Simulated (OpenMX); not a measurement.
# AlCu (P-1) in OpenMX: band structure with PBE

Aim: the band structure of AlCu with PBE.

Everything below comes from runs of OpenMX 3.8.5. Logs are shortened: lines on timing, memory, paths and dates and some standing lists are left out, and cuts for length are marked.

## 1. The structure

The typed cell holds 10 atoms: a = 4.056 Å, b = 6.315 Å, c = 6.325 Å, α = 65.49°, β = 71.36°, γ = 71.44°.

The cell comes from a database or a generator and needn't be the stable form of this composition.

## 2. Band structure, PBE

File AlCu.dat:

```
System.CurrrentDirectory             ./
System.Name                          AlCu
DATA.PATH                            ./DFT_DATA13
level.of.stdout                      1
level.of.fileout                     1
Species.Number                       2
<Definition.of.Atomic.Species
  Cu  Cu6.0H-s3p2d2          Cu_PBE13H
  Al  Al7.0-s2p2d1           Al_PBE13
Definition.of.Atomic.Species>

Atoms.Number                         10
Atoms.SpeciesAndCoordinates.Unit     FRAC
<Atoms.SpeciesAndCoordinates
    1  Cu    0.1090464200    0.2274545600    0.5543746400   9.500  9.500
    2  Cu    0.8909535800    0.7725454400    0.4456253600   9.500  9.500
    3  Cu    0.2603027900    0.7584930400    0.7241683700   9.500  9.500
    4  Cu    0.7396972100    0.2415069600    0.2758316300   9.500  9.500
    5  Cu    0.0000000000    0.0000000000    0.0000000000   9.500  9.500
    6  Al    0.3768320900    0.0062290800    0.2394082900   1.500  1.500
    7  Al    0.6231679100    0.9937709200    0.7605917100   1.500  1.500
    8  Al    0.1548502900    0.5395164400    0.1504225900   1.500  1.500
    9  Al    0.8451497100    0.4604835600    0.8495774100   1.500  1.500
   10  Al    0.5000000000    0.5000000000    0.5000000000   1.500  1.500
Atoms.SpeciesAndCoordinates>

Atoms.UnitVectors.Unit               Ang
<Atoms.UnitVectors
     4.0557218394    0.0000000000    0.0000000000
     2.0103045806    5.9866617049    0.0000000000
     2.0213045388    2.0893196188    5.6168710130
Atoms.UnitVectors>

scf.XcType                           GGA-PBE
scf.SpinPolarization                 off
scf.ElectronicTemperature            580.226
scf.energycutoff                     500.0
scf.maxIter                          100
scf.EigenvalueSolver                 band
scf.Kgrid                            7 5 5
scf.Mixing.Type                      rmm-diisk
scf.Init.Mixing.Weight               0.05
scf.Min.Mixing.Weight                0.001
scf.Max.Mixing.Weight                0.3
scf.Mixing.History                   25
scf.Mixing.StartPulay                8
scf.criterion                        1.0e-8
scf.stress.tensor                    on
MD.Type                              nomd
Band.dispersion                      on
Band.Nkpath                          7
<Band.kpath
   19   0.500000  0.000000  0.000000    0.000000  0.000000  0.000000  X G
   13   0.000000  0.000000  0.000000    0.000000  0.500000  0.000000  G Y
   21   0.500000  0.500000  0.000000    0.000000  0.000000  0.000000  L G
   13   0.000000  0.000000  0.000000    0.000000  0.000000  0.500000  G Z
   21   0.500000  0.000000  0.500000    0.000000  0.000000  0.000000  N G
   15   0.000000  0.000000  0.000000    0.000000  0.500000  0.500000  G M
   19   0.500000  0.500000  0.500000    0.000000  0.000000  0.000000  R G
Band.kpath>
```

Potentials or basis: OpenMX 2013 PBE set, Cu6.0H-s3p2d2, Al7.0-s2p2d1, grid cutoff 500 Ry.

The run is started by

```
$ openmx AlCu.dat -nt 1 > AlCu.std
```

AlCu.out:

```text
Required cutoff energy (Ryd) for 3D-grids = 500.0000
      Used cutoff energy (Ryd) for 3D-grids = 490.6087, 493.7829, 492.7603
  Num. of grids of a-, b-, and c-axes = 50, 75, 75

  Num.Grid1.    50
  Num.Grid2.    75
  Num.Grid3.    75

  Cell_Volume =    920.330547095159 (Bohr^3)
  GridVol     =      0.003272286390 (Bohr^3)
  Cell vectors (bohr) of the grid cell (gtv)
    gtv_a =  0.153284059247,  0.000000000000,  0.000000000000
    gtv_b =  0.050652330812,  0.150842002781,  0.000000000000
    gtv_c =  0.050929489571,  0.052643221095,  0.141524628370
    |gtv_a| =  0.153284059247
    |gtv_b| =  0.159119352750
    |gtv_c| =  0.159356023013

***********************************************************

***********************************************************
                  SCF history at MD= 1
***********************************************************

   SCF=   1  NormRD=  1.000000000000  Uele= -154.156667926707
   SCF=   2  NormRD=  1.374076242908  Uele= -153.679490108953
   SCF=   3  NormRD=  1.331665639628  Uele= -153.577632761595
   SCF=   4  NormRD=  1.039962942481  Uele= -152.012680878253
   SCF=   5  NormRD=  0.648852815468  Uele= -152.149606287281
   SCF=   6  NormRD=  0.452276084525  Uele= -152.067742735814
   SCF=   7  NormRD=  0.307092029734  Uele= -152.053731488437
   SCF=   8  NormRD=  0.211723727387  Uele= -152.036205031629
   SCF=   9  NormRD=  0.023119782760  Uele= -152.023639850129
   SCF=  10  NormRD=  0.032317843984  Uele= -151.987197668108
   SCF=  11  NormRD=  0.006977834514  Uele= -152.003561385330
   SCF=  12  NormRD=  0.002616018688  Uele= -152.012391526113
   SCF=  13  NormRD=  0.000886601453  Uele= -152.010590041308
   SCF=  14  NormRD=  0.000771427859  Uele= -152.010529617360
   SCF=  15  NormRD=  0.000286831402  Uele= -152.010473825154
   SCF=  16  NormRD=  0.000039460998  Uele= -152.010491738782
   SCF=  17  NormRD=  0.000022325780  Uele= -152.010481813374
   SCF=  18  NormRD=  0.000002812228  Uele= -152.010489527202
   SCF=  19  NormRD=  0.000001922185  Uele= -152.010489133847
   SCF=  20  NormRD=  0.000000213413  Uele= -152.010489853093
   SCF=  21  NormRD=  0.000000018924  Uele= -152.010489988652
   SCF=  22  NormRD=  0.000000003867  Uele= -152.010489995041

***********************************************************
        Total energy (Hartree) at MD = 1
***********************************************************

  Uele.       -152.010489995041

  Ukin.        574.338768886341
  UH0.       -6889.233525834497
  UH1.           0.023616279209
  Una.        -589.117350974643
  Unl.          -7.665522580171
  Uxc0.        -56.917639052797
  Uxc1.        -56.917639052797
  Ucore.      6025.164144319917
  Uhub.          0.000000000000
  Ucs.           0.000000000000
  Uzs.           0.000000000000
  Uzo.           0.000000000000
  Uef.           0.000000000000
  UvdW           0.000000000000
  Utot.      -1000.325148009438

  Note:
[... 19 lines left out ...]
  (see also PRB 72, 045121(2005) for the energy contributions)

  Chemical potential (Hartree)      -0.181317582203

***********************************************************
           Eigenvalues (Hartree) of SCF KS-eq.
***********************************************************

   Chemical Potential (Hatree) =  -0.18131758220332
   Number of States            = 110.00000000000006
   Eigenvalues
              Up-spin           Down-spin

   kloop=0
   k1=  -0.42857 k2=  -0.40000 k3=  -0.40000

    1   -4.37257512524103  -4.37257512524103
    2   -4.37224584919358  -4.37224584919358
    3   -4.36905770112668  -4.36905770112668
    4   -4.36847448800106  -4.36847448800106
    5   -4.36614239422439  -4.36614239422439
    6   -2.80961507405856  -2.80961507405856
[... 54 lines left out ...]
   61   -0.02633607549738  -0.02633607549738
   62   -0.02060977687184  -0.02060977687184
   [... 98 higher levels ...]

   kloop=1
   k1=  -0.42857 k2=  -0.40000 k3=  -0.20000

    1   -4.37259459030176  -4.37259459030176
    2   -4.37222292104356  -4.37222292104356
    3   -4.36908296883910  -4.36908296883910
    4   -4.36844092559147  -4.36844092559147
    5   -4.36615373278157  -4.36615373278157
    6   -2.80961603442054  -2.80961603442054
[... 54 lines left out ...]
   61   -0.03217934633820  -0.03217934633820
   62   -0.02193366964208  -0.02193366964208
   [... 98 higher levels ...]

   [... 85 further k-points ...]

   kloop=87
   k1=   0.00000 k2=  -0.00000 k3=   0.00000

    1   -4.37266348916437  -4.37266348916437
    2   -4.37227419763876  -4.37227419763876
    3   -4.36885588921825  -4.36885588921825
    4   -4.36861422893134  -4.36861422893134
    5   -4.36601050639710  -4.36601050639710
    6   -2.80945115063538  -2.80945115063538
[... 54 lines left out ...]
   61   -0.06049194322241  -0.06049194322241
   62   -0.03879014235374  -0.03879014235374
   [... 98 higher levels ...]

***********************************************************
                   Mulliken populations
***********************************************************

  Total spin moment (muB)   0.000000000

                    Up spin      Down spin     Sum           Diff
      1   Cu      9.794844919  9.794844919  19.589689838   0.000000000
      2   Cu      9.794844919  9.794844919  19.589689838   0.000000000
      3   Cu      9.834307593  9.834307593  19.668615186   0.000000000
      4   Cu      9.834307593  9.834307593  19.668615186   0.000000000
      5   Cu      9.797675474  9.797675474  19.595350948   0.000000000
      6   Al      1.154126136  1.154126136   2.308252273   0.000000000
      7   Al      1.154126136  1.154126136   2.308252273   0.000000000
      8   Al      1.237467007  1.237467007   2.474934015   0.000000000
      9   Al      1.237467007  1.237467007   2.474934015   0.000000000
     10   Al      1.160833214  1.160833214   2.321666429   0.000000000

 Sum of MulP: up   =    55.00000 down          =    55.00000
              total=   110.00000 ideal(neutral)=   110.00000

  Decomposed Mulliken populations

    1   Cu          Up spin      Down spin     Sum           Diff
            multiple
  s           0    0.998002282  0.998002282   1.996004565   0.000000000
   sum over m      0.998002282  0.998002282   1.996004565   0.000000000
  s           1    0.396569549  0.396569549   0.793139098   0.000000000
   sum over m      0.396569549  0.396569549   0.793139098   0.000000000
  s           2   -0.006614912 -0.006614912  -0.013229823   0.000000000
   sum over m     -0.006614912 -0.006614912  -0.013229823   0.000000000
   sum over m+mul  1.387956919  1.387956919   2.775913839   0.000000000
  px          0    0.995790882  0.995790882   1.991581763   0.000000000
  py          0    0.996020297  0.996020297   1.992040593   0.000000000
  pz          0    0.995625917  0.995625917   1.991251834   0.000000000
   sum over m      2.987437095  2.987437095   5.974874190   0.000000000
  px          1    0.211669150  0.211669150   0.423338301   0.000000000
  py          1    0.192029626  0.192029626   0.384059252   0.000000000
  pz          1    0.199705548  0.199705548   0.399411096   0.000000000
   sum over m      0.603404325  0.603404325   1.206808650   0.000000000
   sum over m+mul  3.590841420  3.590841420   7.181682840   0.000000000
  d3z^2-r^2   0    0.946284754  0.946284754   1.892569507   0.000000000
  dx^2-y^2    0    0.946273522  0.946273522   1.892547045   0.000000000
  dxy         0    0.948487574  0.948487574   1.896975148   0.000000000
  dxz         0    0.945358438  0.945358438   1.890716876   0.000000000
  dyz         0    0.944603218  0.944603218   1.889206436   0.000000000
   sum over m      4.731007506  4.731007506   9.462015012   0.000000000
  d3z^2-r^2   1    0.015967437  0.015967437   0.031934875   0.000000000
  dx^2-y^2    1    0.018891894  0.018891894   0.037783788   0.000000000
  dxy         1    0.017512234  0.017512234   0.035024468   0.000000000
  dxz         1    0.015384285  0.015384285   0.030768570   0.000000000
  dyz         1    0.017283222  0.017283222   0.034566445   0.000000000
   sum over m      0.085039073  0.085039073   0.170078147   0.000000000
   sum over m+mul  4.816046579  4.816046579   9.632093159   0.000000000
[... 225 lines left out ...]
   10   Al          Up spin      Down spin     Sum           Diff
            multiple
  s           0    0.448438473  0.448438473   0.896876947   0.000000000
   sum over m      0.448438473  0.448438473   0.896876947   0.000000000
  s           1    0.004356515  0.004356515   0.008713030   0.000000000
   sum over m      0.004356515  0.004356515   0.008713030   0.000000000
   sum over m+mul  0.452794988  0.452794988   0.905589977   0.000000000
  px          0    0.174361539  0.174361539   0.348723077   0.000000000
  py          0    0.131030286  0.131030286   0.262060572   0.000000000
  pz          0    0.229378175  0.229378175   0.458756350   0.000000000
   sum over m      0.534770000  0.534770000   1.069540000   0.000000000
  px          1   -0.009974557 -0.009974557  -0.019949114   0.000000000
  py          1   -0.008605541 -0.008605541  -0.017211083   0.000000000
  pz          1   -0.005631971 -0.005631971  -0.011263943   0.000000000
   sum over m     -0.024212070 -0.024212070  -0.048424139   0.000000000
   sum over m+mul  0.510557931  0.510557931   1.021115861   0.000000000
  d3z^2-r^2   0    0.029660693  0.029660693   0.059321386   0.000000000
  dx^2-y^2    0    0.039859554  0.039859554   0.079719107   0.000000000
  dxy         0    0.048667192  0.048667192   0.097334384   0.000000000
  dxz         0    0.039481868  0.039481868   0.078963735   0.000000000
  dyz         0    0.039810989  0.039810989   0.079621979   0.000000000
   sum over m      0.197480295  0.197480295   0.394960591   0.000000000
   sum over m+mul  0.197480295  0.197480295   0.394960591   0.000000000

***********************************************************
       xyz-coordinates (Ang) and forces (Hartree/Bohr)
***********************************************************

<coordinates.forces
  10
    1    Cu     2.02007   2.51996   3.11385   0.000225061376 -0.001477560510 -0.001626363492
    2    Cu     6.06726   5.55602   2.50302  -0.000225061144  0.001477560511  0.001626363492
    3    Cu     4.04428   6.05386   4.06756  -0.001183011267  0.001759502933 -0.000403759897
    4    Cu     4.04305   2.02212   1.54931   0.001183011452 -0.001759502932  0.000403759895
    5    Cu     0.00000   0.00000   0.00000   0.000000000084  0.000000000002  0.000000000003
    6    Al     2.02477   0.53749   1.34473  -0.000072182292 -0.000863742635 -0.002693753318
    7    Al     6.06257   7.53849   4.27215   0.000072181837  0.000863742629  0.002693753318
    8    Al     2.01667   3.54418   0.84490  -0.000255975176 -0.000343111545 -0.001839039328
    9    Al     6.07066   4.53180   4.77197   0.000255975227  0.000343111548  0.001839039329
   10    Al     4.04367   4.03799   2.80844  -0.000000000091 -0.000000000000  0.000000000000
coordinates.forces>

***********************************************************
       Fractional coordinates of the final structure
***********************************************************

     1     Cu     0.10904642000000   0.22745456000000   0.55437464000000
     2     Cu     0.89095358000000   0.77254544000000   0.44562536000000
     3     Cu     0.26030279000000   0.75849304000000   0.72416837000000
     4     Cu     0.73969721000000   0.24150696000000   0.27583163000000
     5     Cu     0.00000000000000   0.00000000000000   0.00000000000000
     6     Al     0.37683209000000   0.00622908000000   0.23940829000000
     7     Al     0.62316791000000   0.99377092000000   0.76059171000000
     8     Al     0.15485029000000   0.53951644000000   0.15042259000000
     9     Al     0.84514971000000   0.46048356000000   0.84957741000000
    10     Al     0.50000000000000   0.50000000000000   0.50000000000000
```

It took 8.3 min on 1 thread of Arm Neoverse V1, shared host; peak memory 2 GiB.

What came out:

```yaml
Free_energy: -27220.2510 eV
Pressure: 5.3 GPa
Largest_force: 0.146 eV/Å
Band_gap_along_the_path: none (metal or under the smearing width)
Mulliken_charges: Cu -0.59, -0.67, -0.60; Al +0.69, +0.53, +0.68 e
```

Forces on the atoms (eV/Å):
```
Cu   0.012 -0.076 -0.084
Cu  -0.012  0.076  0.084
Cu  -0.061  0.090 -0.021
Cu   0.061 -0.090  0.021
Cu   0.000  0.000  0.000
Al  -0.004 -0.044 -0.139
Al   0.004  0.044  0.139
Al  -0.013 -0.018 -0.095
Al   0.013  0.018  0.095
Al   0.000  0.000  0.000
```

Levels at the corners of the path, in eV from the Fermi level:
```tsv
point	band 52	band 53	band 54	band 55	band 56	band 57	band 58	band 59
X	-3.23	-2.66	-2.24	-1.45	-0.88	-0.04	2.13	2.15
Γ	-2.48	-0.60	-0.32	0.93	1.19	1.27	1.96	2.02
Y|L	-1.28	-0.34	-0.21	-0.13	0.79	0.89	1.41	1.48
Γ	-2.48	-0.60	-0.32	0.93	1.19	1.27	1.96	2.02
Z|N	-1.08	-0.75	-0.36	-0.29	0.88	1.24	1.31	1.77
Γ	-2.48	-0.60	-0.32	0.93	1.19	1.27	1.96	2.02
M|R	-1.38	-0.11	0.56	0.88	2.37	2.61	2.94	2.99
Γ	-2.48	-0.60	-0.32	0.93	1.19	1.27	1.96	2.02
```

Caveat: Mulliken charges move with the basis; the basis of atomic orbitals isn't converged, which shifts pressures, moduli and gaps.
